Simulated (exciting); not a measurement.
A run of exciting sodium is set up as follows.

File input.xml:

```xml
<input>
  <title>Sn2Pt</title>
  <structure speciespath="./" tshift="false" cartesian="true">
    <crystal scale="1.88972612463">
      <basevect>0.000000000000 3.212500000000 3.212500000000</basevect>
      <basevect>3.212500000000 0.000000000000 3.212500000000</basevect>
      <basevect>3.212500000000 3.212500000000 0.000000000000</basevect>
    </crystal>
    <species speciesfile="Pt.xml" rmt="2.3">
      <atom coord="0.000000000000 0.000000000000 0.000000000000"/>
    </species>
    <species speciesfile="Sn.xml" rmt="2.3">
      <atom coord="9.106117763040 9.106117763040 9.106117763040"/>
      <atom coord="3.035372587680 3.035372587680 3.035372587680"/>
    </species>
  </structure>
  <groundstate do="fromscratch" ngridk="5 5 5" rgkmax="8" gmaxvr="14" lmaxapw="10" lmaxmat="10" lmaxvr="8" stype="Fermi Dirac" swidth="0.00367493" nempty="38" ValenceRelativity="iora*" epsengy="1e-05" epspot="1e-05" maxscl="60" outputlevel="low" vkloff="0.5 0.5 0.5">
    <libxc exchange="XC_GGA_X_PBE_SOL" correlation="XC_GGA_C_PBE_SOL"/>
  </groundstate>
  <properties>
    <momentummatrix/>
    <dielmat intraband="false" wmax="0.5" wgrid="200" swidth="0.01" tevout="true">
      <epscomp>1 1</epscomp>
      <epscomp>2 2</epscomp>
      <epscomp>3 3</epscomp>
    </dielmat>
  </properties>
</input>
```

Potentials or basis: all-electron LAPW+lo, shipped species files, valence relativity iora*.

Launch:

```bash
$ OMP_NUM_THREADS=1 exciting_smp
```

(1) Estimate the density of states at the Fermi level.

Answers

(1) 0.32 states/eV per cell.

Time and hardware: the exciting run behind this (3 atoms in its input) needed 2.6 min of wall time on one thread of Arm Neoverse V1. The host was shared, so the time is rough.
